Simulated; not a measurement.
LaSb, settings compared

The input file (plane waves):

```yaml
crystal:
  lattice:
    - [0.0, 3.252999, 3.252999]
    - [3.252999, 0.0, 3.252999]
    - [3.252999, 3.252999, 0.0]
  atoms:
    - { symbol: La, position: [0.0, 0.0, 0.0] }
    - { symbol: Sb, position: [0.5, 0.5, 0.5] }
  symmetry: { tolerance: 0.0003 }
kpoints:
  mp_grid: { grid: [5, 5, 5], shift: [0, 0, 0] }
magnetization:
  spin_polarized: false
scf:
  occupations: { method: gaussian, width: 0.0242 }
hamiltonian:
  pseudopotentials: { kind: paw }
  xc: r2scan
basis:
  ecutwfc: 500
output:
  forces: true
  stress: true
  eigenvalues: true
```

Launch command:

```bash
dft run input.yaml --threads 1 --pin off --max-ram 2560MiB --backend cpu --events-out ev --progress --plain --runs-dir out
```

Origin of the cell: a database entry, scaled a little.

Output of this run (shortened):

```
SCF iter   1: F=—  HF=-12766.823366 eV  Δρ=8.34e-3  dr2=9.30e-2  dr2_τ=4.70e-3
SCF iter   2: F=—  HF=-12766.850127 eV  Δρ=4.47e-3  dr2=3.05e-2  dr2_τ=5.05e-4  defer=1
SCF iter   3: F=—  HF=-12766.842977 eV  Δρ=1.19e-3  dr2=1.59e-3  dr2_τ=7.98e-5  defer=1
SCF iter   4: F=—  HF=-12766.842599 eV  Δρ=2.91e-4  dr2=8.13e-5  dr2_τ=1.38e-6  defer=1
SCF iter   5: F=—  HF=-12766.842604 eV  Δρ=9.95e-5  dr2=1.28e-5  dr2_τ=4.21e-8  defer=1
SCF iter   6: F=—  HF=-12766.842600 eV  Δρ=2.91e-5  dr2=1.50e-6  dr2_τ=1.31e-8  defer=1
SCF iter   7: F=-12766.842600 eV  HF=-12766.842600 eV  Δρ=3.35e-6  dr2=3.47e-9  dr2_τ=7.54e-10
SCF 1 converged in 7 iterations: F = -12766.842600 eV  dr2 = 3.47e-9
SCF converged after 7 iterations
Free energy (F): -12766.842600 eV
Harris-Foulkes:  -12766.842600 eV  (|F-HF|=3.95e-9)
Internal energy: -12766.841945 eV  (E = F + TS)
E sigma→0 (E₀):  -12766.842272 eV
Entropy (-TS):   -0.000655 eV (-0.328 meV/atom)
Fermi energy:    9.587108 eV
--- Per-component energies (eV) ---
  E_band       = -230.396844
  E_kinetic    = 398.635270
  E_local      = -2073.128517  (includes V_loc(G=0)·N_el)
  E_nonlocal   = 458.198228
  E_hartree    = 903.650218
  E_xc         = -259.980930
  E_vxc        = -263.348688  (∫ρ·V_xc dr)
  E_paw        = -10041.290440  (= ΣΔE_a)
  E_vpaw       = -572.904851  (= ΣTr[D̂ρ^β])
  E_aug_tail   = -0.000001  (compensation charges beyond the density's cutoff)
  E_vtau       = 14.851336  (kinetic-family band-sum trace: ∫τ·v_τ [+ j·A + Jᵃ·Aᵃ] dr)
  E_ewald      = -2153.500322
  E_core_change = 0.574549  (= ΣΔE_core)
  E_smearing   = -0.000655  (= −TS)
  Σ components = -12766.842600   (vs F -12766.842600, Δ=0.00e0)
--- Forces (eV/Å), atoms counted from 1 ---
  atom   1  La    -0.000000    -0.000000     0.000000
  atom   2  Sb     0.000000    -0.000000     0.000000
  max |Σ_I F_I| component: 0.0 eV/Å
--- Stress (GPa, compression-positive) ---
        1.537992      -0.000000      -0.000000
        0.000000       1.537992       0.000000
       -0.000000       0.000000       1.537992
  P = ⅓ Tr σ = 1.5380 GPa (15.380 kbar)
```

The same input was run again with these changes:

1. `scf.mixing.algorithm` default → broyden; `scf.mixing.beta` default → 0.1; `scf.initial_density.chi_scale` default → 0.1
2. `hamiltonian.xc` r2scan → lda
3. `scf.initial_density.chi_scale` default → 0.3; `basis.ecutrho_ratio` default → 12
4. `crystal.lattice` misspelt as LATTICE; `scf.max_iter` default → 75

| run | end | SCF iterations | P (GPa) | max force component (eV/Å) | moment (μB) | ΔE(σ→0) (meV/atom) |
| --- | --- | --- | --- | --- | --- | --- |
| base | converged | 7 | 1.54 | 0.000 | – | 0 |
| 1 | converged | 11 | 1.54 | 0.000 | – | 0.00 |
| 2 | converged | 6 | -2.56 | 0.000 | – | – |
| 3 | converged | 12 | 1.54 | 0.000 | – | 0.00 |
| 4 | input refused | 0 | – | – | – | – |

Energies are compared only where functional, datasets, charge and starting cell are the same.

Caveats of the base run: no spin-orbit coupling, though heavy elements are present; the k mesh is coarse if the cell is a metal.

The base run ran for 3.1 s on 1 thread of Arm Neoverse V2, on a shared host, peak memory 0.51 GiB, from the program's own first density.
